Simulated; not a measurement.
# AgAu under changes of volume

One of the cells (17.408 Å³/atom); the others are scaled copies at fixed shape and fractional positions:

```
CELL_PARAMETERS angstrom
1.45759 0.84154 4.73064
-1.45759 0.84154 4.73064
0.00000 -1.68308 4.73064
ATOMIC_POSITIONS crystal
Au 0.50000 0.50000 0.50000
Ag 0.00000 0.00000 0.00000
```

The cell comes from a database or a generator and needn't be the stable form of this composition.

| Quantity | Value |
| --- | --- |
| Program | unnamed code |
| Functional | PBE0 |
| Potentials or basis | built-in PAW |
| Cutoff | 420 eV (not typed: the program's choice for these potentials) |
| k mesh | 6 × 6 × 6 |
| Occupations | fermi-dirac, width 0.05 eV |
| Spin | no spin polarisation |

```csv
volume (Å³/atom),energy over the lowest point (meV/atom),pressure (GPa)
16.364,41.38,10.8
16.712,?,?
17.060,8.79,4.5
17.408,2.00,2.1
17.756,0.00,-0.3
18.104,2.89,-2.4
18.453,10.05,-4.2
```

**Question.** What does the run at 16.712 Å³/atom give?

**Answer.** Energy over the lowest point 21.92 meV/atom; pressure 7.2 GPa.

Worked out: A Birch-Murnaghan fit of order 3 (a polynomial in V^(-2/3)) to the other rows has its minimum at 17.71 Å³/atom with B0 = V·E''(V) = 111 GPa and B' = 4.8 at fixed shape and positions, which overstates the stiffness. It gives 21.82 meV/atom at 16.712 Å³/atom, against the run's 21.92, and -dE/dV = 7.4 GPa, against 7.2.

Energies are extrapolated to zero smearing.

Caveats: all runs use coarse meshes; the PAW data sets come from PBE, with cores solved anew for the run's functional, which leaves a small shift of forces and pressure; the thresholds are loose for stress.

Cost: 7 timed runs behind this (PBE0 single point; inputs of 2 atoms) needed 52 to 57 s of wall time each (median 53 s), on 2 threads of Intel Xeon at 2.7 GHz. Launch command: `dft run input.yaml --threads 2 --pin off --max-ram 5632MiB --backend cpu --events-out ev --progress --plain --runs-dir out`. The hosts were shared, and the program was a development build.
